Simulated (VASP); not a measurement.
# CaSe (F-43m) in VASP: further runs

The runs below take CaSe through single point, with PBE, PBEsol.

Everything below comes from runs of VASP 6.6.1. Logs are shortened: lines on timing, memory, paths and dates and some standing lists are left out, and cuts for length are marked.

## (1) The undisturbed crystal

The structure is cubic, space group F-43m (No. 216). Conventional cell: a = 6.600 Å, b = 6.600 Å, c = 6.600 Å, α = 90.00°, β = 90.00°, γ = 90.00°. Ca (site symmetry -43m) has 4 Se at 2.86 Å as nearest neighbours. Se (site symmetry -43m) is surrounded by 4 Ca at 2.86 Å.

The cell comes from a database or a generator and needn't be the stable form of this composition.

## (2) Single point, PBE (functional PBE, strained and moved within the space group)

File INCAR:

```
SYSTEM = CaSe
ALGO = Normal ; EDIFF = 1E-7
ENCUT = 520 ; GGA = PE
ISIF = 2 ; ISMEAR = 0
LASPH = .True. ; LCHARG = .False.
LREAL = .False. ; LWAVE = .False.
NBANDS = 15 ; NELM = 60
PREC = Accurate ; SIGMA = 0.02
```

File KPOINTS:

```
k-points
0
Gamma
  6 6 6
  0 0 0
```

File POSCAR:

```
CaSe
1.0
    0.0000000000      3.1690890000      3.1690890000
    3.1690890000      0.0000000000      3.1690890000
    3.1690890000      3.1690890000      0.0000000000
Ca Se
1 1
Direct
    0.0000000000      0.0000000000      0.0000000000
    0.7500000000      0.7500000000      0.7500000000
```

Potentials or basis: VASP PAW PBE potentials, release 64 (Ca_sv, Se).

Run with:

```bash
$ cat potpaw_PBE.64/Ca_sv/POTCAR potpaw_PBE.64/Se/POTCAR > POTCAR
$ mpirun -np 1 vasp_std > vasp.out
```

OUTCAR:

```text
SYSTEM = CaSe
   EDIFF = 1E-7
   ENCUT = 520
   GGA = PE
   ISIF = 2
   ISMEAR = 0
   LASPH = .True.
   LREAL = .False.
   NELM = 60
   PREC = Accurate

 ion  position               nearest neighbor table
   1  0.000  0.000  0.000-   2 2.74   2 2.74   2 2.74   2 2.74
   2  0.750  0.750  0.750-   1 2.74   1 2.74   1 2.74   1 2.74

  LATTYP: Found a face centered cubic cell.
 ALAT       =     6.3381780000

  Lattice vectors:

 A1 = (   0.0000000000,   3.1690890000,   3.1690890000)
 A2 = (   3.1690890000,   0.0000000000,   3.1690890000)
 A3 = (   3.1690890000,   3.1690890000,   0.0000000000)

Analysis of symmetry for initial positions (statically):
=====================================================================
 Subroutine PRICEL returns:
 Original cell was already a primitive cell.

 Routine SETGRP: Setting up the symmetry group for a
 face centered cubic supercell.

 Subroutine GETGRP returns: Found 24 space group operations
 (whereof 24 operations were pure point group operations)
 out of a pool of 48 trial point group operations.

The static configuration has the point symmetry T_d .

Analysis of symmetry for dynamics (positions and initial velocities):
=====================================================================
 Subroutine PRICEL returns:
 Original cell was already a primitive cell.

 Routine SETGRP: Setting up the symmetry group for a
 face centered cubic supercell.

 Subroutine GETGRP returns: Found 24 space group operations
 (whereof 24 operations were pure point group operations)
 out of a pool of 48 trial point group operations.

The dynamic configuration has the point symmetry T_d .

 Subroutine INISYM returns: Found 24 space group operations
 (whereof 24 operations are pure point group operations),
 and found     1 'primitive' translations

----------------------------------------------------------------------------------------

                                     Primitive cell

  volume of cell :      63.6551

  direct lattice vectors                    reciprocal lattice vectors
     0.000000000  3.169089000  3.169089000    -0.157774048  0.157774048  0.157774048
     3.169089000  0.000000000  3.169089000     0.157774048 -0.157774048  0.157774048
     3.169089000  3.169089000  0.000000000     0.157774048  0.157774048 -0.157774048

  length of vectors
     4.481768644  4.481768644  4.481768644     0.273272667  0.273272667  0.273272667

  position of ions in fractional coordinates (direct lattice)
     0.000000000  0.000000000  0.000000000
     0.750000000  0.750000000  0.750000000

  ion indices of the primitive-cell ions
   primitive index   ion index
                 1           1
                 2           2

----------------------------------------------------------------------------------------

 KPOINTS: k-points

Automatic generation of k-mesh.
 Grid dimensions read from file:
 generate k-points for:    6    6    6

 Generating k-lattice:

  Cartesian coordinates                     Fractional coordinates (reciprocal lattice)
    -0.026295675  0.026295675  0.026295675     0.166666667  0.000000000  0.000000000
     0.026295675 -0.026295675  0.026295675     0.000000000  0.166666667  0.000000000
     0.026295675  0.026295675 -0.026295675     0.000000000  0.000000000  0.166666667

  Length of vectors
     0.045545445  0.045545445  0.045545445

  Shift w.r.t. Gamma in fractional coordinates (k-lattice)
     0.000000000  0.000000000  0.000000000

 Subroutine IBZKPT returns following result:
 ===========================================

 Found     16 irreducible k-points:

 Following reciprocal coordinates:
            Coordinates               Weight
  0.000000  0.000000  0.000000      1.000000
  0.166667  0.000000  0.000000      8.000000
  0.333333  0.000000  0.000000      8.000000
  0.500000  0.000000  0.000000      4.000000
  0.166667  0.166667  0.000000      6.000000
  0.333333  0.166667  0.000000     24.000000
[... 8 lines left out ...]
 -0.333333  0.333333  0.166667     24.000000
 -0.333333  0.500000  0.166667     12.000000
   k-points           NKPTS =     16   k-points in BZ     NKDIM =     16   number of bands    NBANDS=     15
   number of dos      NEDOS =    301   number of ions     NIONS =      2
   total plane-waves  NPLWV =  46656
   dimension x,y,z NGX =    36 NGY =   36 NGZ =   36
   dimension x,y,z NGXF=    72 NGYF=   72 NGZF=   72
   ions per type =               1   1
   NGX,Y,Z   is equivalent  to a cutoff of  13.35, 13.35, 13.35 a.u.
   NGXF,Y,Z  is equivalent  to a cutoff of  26.71, 26.71, 26.71 a.u.
 SYSTEM =  CaSe
   PREC   = accura    normal or accurate (medium, high low for compatibility)
   ISTART =      0    job   : 0-new  1-cont  2-samecut
   ICHARG =      2    charge: 1-file 2-atom 10-const
   ISPIN  =      1    spin polarized calculation?
   LNONCOLLINEAR =      F non collinear calculations
   LSORBIT =      F    spin-orbit coupling
   LASPH  =      T    aspherical Exc in radial PAW
   ENCUT  =  520.0 eV  38.22 Ry    6.18 a.u.   8.33  8.33  8.33*2*pi/ulx,y,z
   NELM   =     60;   NELMIN=  2; NELMDL= -5     # of ELM steps
   EDIFF  = 0.1E-06   stopping-criterion for ELM
   LREAL  =      F    real-space projection
   EDIFFG = 0.1E-05   stopping-criterion for IOM
   NSW    =      0    number of steps for IOM
   IBRION =     -1    ionic relax: 0-MD 1-quasi-New 2-CG
   NFREE  =      0    steps in history (QN), initial steepest desc. (CG)
   ISIF   =      2    stress and relaxation
   ISYM   =      2    0-nonsym 1-usesym 2-fastsym
   POTIM  = 0.5000    time-step for ionic-motion
   TEBEG  =    0.0;   TEEND  =   0.0 temperature during run
   PSTRESS=    0.0 pullay stress
   NELECT =      16.0000    total number of electrons
   NUPDOWN=      -1.0000    fix difference up-down
   EMIN   =  10.00;   EMAX   =-10.00  energy-range for DOS
   EFERMI =   0.00;   METHOD = LEGACY
   ISMEAR =     0;   SIGMA  =   0.02  broadening in eV -4-tet -1-fermi 0-gaus
   EFERMI_NEDOS =   21; number of points for ismear=-14 and -15
   IALGO  =     38    algorithm
   IMIX   =      4    mixing-type and parameters
     AMIX     =   0.40;   BMIX     =  1.00
     AMIX_MAG =   1.60;   BMIX_MAG =  1.00
  volume/ion in A,a.u.               =      31.83       214.78
  Fermi-wavevector in a.u.,A,eV,Ry     =   1.033167  1.952402 14.523313  1.067433
  Thomas-Fermi vector in A             =   2.167400
   LORBIT       =      0    0 simple, 1 ext, 2 COOP (PROOUT), +10 PAW based schemes
   GGA     = PE    functional components
   LHFCALC =     F    Hartree Fock is set to
   AEXX    =    0.0000 exact exchange contribution
   IVDW    =     0    specifies the selected vdW correction
   LEPSILON=     F    determine dielectric tensor
   LRPA    =     F    only Hartree local field effects (RPA)
 non-spin polarized calculation
 Gauss-broadening in eV      SIGMA  =   0.02
  energy-cutoff  :      520.00
  volume of cell :       63.66
 maximum number of plane-waves:      1736
 NGX is ok and might be reduce to    36
   NGX = 17   NGY = 17   NGZ = 17

 number of electron      15.9999999 magnetization

 Free energy of the ion-electron system (eV)
  ---------------------------------------------------
  ext. energy  EPLUGINS =         0.00000000
  ---------------------------------------------------
  free energy    TOTEN  =        -8.85636540 eV

  energy without entropy =       -8.85636540  energy(sigma->0) =       -8.85636540

 E-fermi :   0.2267     XC(G=0):  -8.0153

 val. band max:        0.1356672849   @ k =  -0.3333   0.3333   0.0000
 cond. band min:       3.6540042111   @ k =   0.0000   0.0000   0.0000
 fundamental gap:      3.5183369261
 Fermi energy:         0.2267454427

 k-point     1 :       0.0000    0.0000    0.0000
  band No.  band energies     occupation
      1     -38.5084      2.00000
      2     -19.5534      2.00000
      3     -19.5534      2.00000
      4     -19.5534      2.00000
      5     -10.3339      2.00000
      6      -0.0169      2.00000
      7      -0.0169      2.00000
      8      -0.0169      2.00000
      9       3.6540      0.00000
     10       5.7361      0.00000
     11       5.7361      0.00000
     12       8.0711      0.00000
     13       8.0711      0.00000
     14       8.0711      0.00000
     15       9.8124      0.00000

 k-point     2 :       0.1667    0.0000    0.0000
  band No.  band energies     occupation
      1     -38.5076      2.00000
      2     -19.5726      2.00000
      3     -19.5557      2.00000
      4     -19.5557      2.00000
      5     -10.2476      2.00000
      6      -0.4471      2.00000
      7       0.0171      2.00000
      8       0.0171      2.00000
      9       4.4725      0.00000
     10       5.5951      0.00000
     11       5.5951      0.00000
     12       7.5763      0.00000
     13       8.0938      0.00000
     14       8.0938      0.00000
     15       8.9933      0.00000

 k-point     3 :       0.3333    0.0000    0.0000
  band No.  band energies     occupation
      1     -38.5059      2.00000
      2     -19.6105      2.00000
      3     -19.5601      2.00000
      4     -19.5601      2.00000
      5     -10.0733      2.00000
      6      -1.0082      2.00000
      7       0.0753      2.00000
      8       0.0753      2.00000
      9       5.4688      0.00000
     10       5.6219      0.00000
     11       5.6219      0.00000
     12       6.7147      0.00000
     13       7.4765      0.00000
     14       7.4765      0.00000
     15       8.7793      0.00000

 k-point     4 :       0.5000    0.0000    0.0000
  band No.  band energies     occupation
      1     -38.5051      2.00000
      2     -19.6292      2.00000
      3     -19.5624      2.00000
      4     -19.5624      2.00000
      5      -9.9852      2.00000
      6      -1.2100      2.00000
      7       0.0989      2.00000
      8       0.0989      2.00000
      9       5.4662      0.00000
     10       5.8829      0.00000
     11       5.8829      0.00000
     12       6.3772      0.00000
     13       6.8825      0.00000
     14       6.8825      0.00000
     15       9.7434      0.00000
[... 163 lines left out ...]
 k-point    14 :       0.5000    0.3333    0.1667
  band No.  band energies     occupation
      1     -38.5048      2.00000
      2     -19.6172      2.00000
      3     -19.5771      2.00000
      4     -19.5672      2.00000
      5      -9.9587      2.00000
      6      -0.9635      2.00000
      7      -0.2264      2.00000
      8       0.0961      2.00000
      9       4.4315      0.00000
     10       5.4465      0.00000
     11       6.1876      0.00000
     12       7.0540      0.00000
     13       7.4833      0.00000
     14       7.8118      0.00000
     15       9.4499      0.00000

 k-point    15 :      -0.3333    0.3333    0.1667
  band No.  band energies     occupation
      1     -38.5043      2.00000
      2     -19.6234      2.00000
      3     -19.5831      2.00000
      4     -19.5704      2.00000
      5      -9.9010      2.00000
      6      -0.8250      2.00000
      7      -0.4866      2.00000
      8       0.0953      2.00000
      9       4.2345      0.00000
     10       5.3764      0.00000
     11       6.0937      0.00000
     12       7.0264      0.00000
     13       7.3425      0.00000
     14       8.4527      0.00000
     15       9.8374      0.00000

 k-point    16 :      -0.3333    0.5000    0.1667
  band No.  band energies     occupation
      1     -38.5040      2.00000
      2     -19.6270      2.00000
      3     -19.5821      2.00000
      4     -19.5754      2.00000
      5      -9.8725      2.00000
      6      -0.9781      2.00000
      7      -0.2859      2.00000
      8       0.0717      2.00000
      9       3.8583      0.00000
     10       5.3251      0.00000
     11       6.3743      0.00000
     12       6.6774      0.00000
     13       7.2746      0.00000
     14       9.1685      0.00000
     15      10.1257      0.00000

------------------------ aborting loop because EDIFF is reached ----------------------------------------

  FORCE on cell =-STRESS in cart. coord.  units (eV):
  Direction    XX          YY          ZZ          XY          YZ          ZX
  --------------------------------------------------------------------------------------
  -------------------------------------------------------------------------------------
  Total        1.9562884      1.9562884      1.9562884      0.0000000      0.0000000      0.0000000
  in kB       49.2391057     49.2391057     49.2391057      0.0000000      0.0000000      0.0000000
  external PRESSURE =      49.2391057 kB  Pullay stress =       0.0000000 kB

 VOLUME and BASIS-vectors are now :
 -----------------------------------------------------------------------------
  energy-cutoff  :      520.00
  volume of cell :       63.66
      direct lattice vectors                 reciprocal lattice vectors
     0.000000000  3.169089000  3.169089000    -0.157774048  0.157774048  0.157774048
     3.169089000  0.000000000  3.169089000     0.157774048 -0.157774048  0.157774048
     3.169089000  3.169089000  0.000000000     0.157774048  0.157774048 -0.157774048

 POSITION                                       TOTAL-FORCE (eV/Angst)
 -----------------------------------------------------------------------------------
      0.00000      0.00000      0.00000         0.000000      0.000000     -0.000000
      4.75363      4.75363      4.75363        -0.000000     -0.000000      0.000000
 -----------------------------------------------------------------------------------
    total drift:                               -0.000000     -0.000000     -0.000000

  FREE ENERGIE OF THE ION-ELECTRON SYSTEM (eV)
  ---------------------------------------------------
  free  energy   TOTEN  =        -8.8563653979 eV

  energy  without entropy=       -8.8563653979  energy(sigma->0) =       -8.85636540
```

Run time: 28 s. Hardware: 1 thread of Intel Xeon Platinum 8375C at 2.90GHz (Ice Lake), shared host; peak memory 0.2 GiB.

What came out:

* Free energy: -8.8564 eV
* Pressure: 4.9 GPa
* Band gap on the k mesh: 3.52 eV, indirect (least direct gap 3.54 eV)

A k mesh can miss the band edges.

## (3) Single point, PBEsol (strained and moved within a subgroup)

File INCAR:

```
SYSTEM = CaSe
PREC = Accurate
ENCUT = 520
EDIFF = 1E-7
ISMEAR = 0
SIGMA = 0.02
LREAL = .FALSE.
LASPH = .TRUE.
NELM = 100
ALGO = Normal
ISIF = 2
LWAVE = .FALSE.
LCHARG = .FALSE.
GGA = PS
NBANDS = 15
```

File KPOINTS:

```
regular mesh
0
G
  6 6 6
  0 0 0
```

File POSCAR:

```
CaSe
1.0
    0.0555390000      3.3407880000      3.2417880000
    3.3877140000      0.0086130000      3.2887140000
    3.3963270000      3.3963270000      0.0000000000
Ca Se
1 1
Direct
    0.0633846244     -0.0051616568     -0.0291114838
    0.6866153756      0.7551616568      0.7791114838
```

Potentials or basis: VASP PAW PBE potentials, release 64 (Ca_sv, Se).

Run with:

```bash
$ cat potpaw_PBE.64/Ca_sv/POTCAR potpaw_PBE.64/Se/POTCAR > POTCAR
$ mpirun -np 1 vasp_std > vasp.out
```

It took 1.8 min on 1 thread of Intel Xeon Platinum 8375C at 2.90GHz (Ice Lake), shared host; peak memory 0.25 GiB.

Results (log left out):

* Free energy: -8.5903 eV
* Pressure: 2.7 GPa
* Largest force: 4.123 eV/Å
* Band gap on the k mesh: 2.56 eV, indirect (least direct gap 2.81 eV)

Forces in eV/Å, atoms in the order of the input:
```
Ca   2.409 -2.409 -2.324
Se  -2.409  2.409  2.324
```

Stress tensor (GPa, compression positive):
```
 3.31 -7.22 -5.65
-7.22  3.31  5.65
-5.65  5.65  1.37
```

Levels at points of the mesh, in eV from the valence-band top:
| k point | band 4 | band 5 | band 6 | band 7 | band 8 | band 9 | band 10 | band 11 | band 12 | band 13 |
| --- | --- | --- | --- | --- | --- | --- | --- | --- | --- | --- |
| (0.00, 0.00, 0.00) | -20.25 | -10.58 | -0.47 | -0.38 | -0.25 | 2.56 | 4.92 | 5.16 | 6.24 | 6.91 |
| (0.50, 0.00, 0.00) | -20.26 | -10.22 | -1.40 | -0.12 | 0.00 | 3.52 | 4.95 | 5.16 | 5.18 | 5.32 |
| (0.00, 0.50, 0.00) | -20.27 | -10.32 | -1.52 | -0.46 | -0.23 | 4.45 | 5.05 | 5.26 | 5.55 | 6.12 |
| (0.50, 0.50, 0.00) | -20.27 | -10.26 | -1.45 | -0.46 | -0.27 | 3.17 | 4.85 | 5.40 | 5.85 | 5.85 |
| (0.00, 0.00, 0.50) | -20.26 | -10.37 | -1.45 | -0.49 | -0.31 | 4.52 | 5.08 | 5.37 | 5.53 | 6.36 |
| (0.50, 0.00, 0.50) | -20.27 | -10.22 | -1.51 | -0.41 | -0.22 | 3.16 | 4.74 | 5.37 | 5.76 | 5.87 |

Caveat: the PAW data sets were made with another functional, which shifts forces and pressure a little.
